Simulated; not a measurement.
# AlGaAs2: do energies and stresses tell the same story?

Method: DFT PBEsol, scalar-relativistic, plane waves, PAW.

Settings: cutoff 420 eV, Γ-centred mesh 12×12×12 on the computed 4-atom cell, Gaussian smearing of 0.02 eV; no spin polarisation.

Relaxed cell: R3m, a = 4.009 Å, b = 4.009 Å, c = 19.633 Å, α = 90.00°, β = 90.00°, γ = 120.00°, 4 atoms in the primitive cell. Whether it is the stable form of this composition wasn't checked.

Energies at zero smearing and pressures from the stress tensor, at volumes with shape and atoms relaxed:
| V (Å³/atom) | E − E(first) (meV/atom) | P (GPa) |
| --- | --- | --- |
| 21.401 | 0.00 | 5.00 |
| 22.084 | -15.36 | 2.29 |
| 22.767 | -20.07 | -0.02 |
| 23.450 | -15.72 | -1.97 |
| 24.133 | -3.70 | -3.62 |

Question: Check P = −dE/dV between neighbouring volumes, and get the bulk modulus from the pressures alone.

Answer: With 1 eV/Å³ = 160.2 GPa:
```
middle V (Å³/atom)  −ΔE/ΔV (GPa) mean P (GPa)
            21.743         3.604         3.641
            22.426         1.103         1.135
            23.109        -1.020        -0.993
            23.792        -2.820        -2.797
```

The two differ by 0.04 GPa at most. The mean of two end pressures misses the average over a step by about ΔV² P″/12, up to 0.04 GPa here; with that taken off 0.00 GPa remains. Around V = 22.767 Å³/atom, the two neighbours give B = −V ΔP/ΔV = 22.767 × 4.26 / 1.366 = 70.9 GPa, against B0 = 70.6 GPa from the Birch–Murnaghan fit of the energies.

Wall time of the runs with 4 atoms in the input, where recorded: PBEsol fixed-volume relaxation (7 runs), 50 s to 1.7 min each on one thread of Intel Xeon Platinum 8488C (Sapphire Rapids); PBEsol cell relaxation, 93 s on 2 threads of Intel Xeon at 2.7 GHz; PBEsol single point, 3.1 min on one thread of Intel Xeon Platinum 8488C (Sapphire Rapids). This isn't a like-for-like benchmark. The hosts were shared with other jobs. The program was a development build.
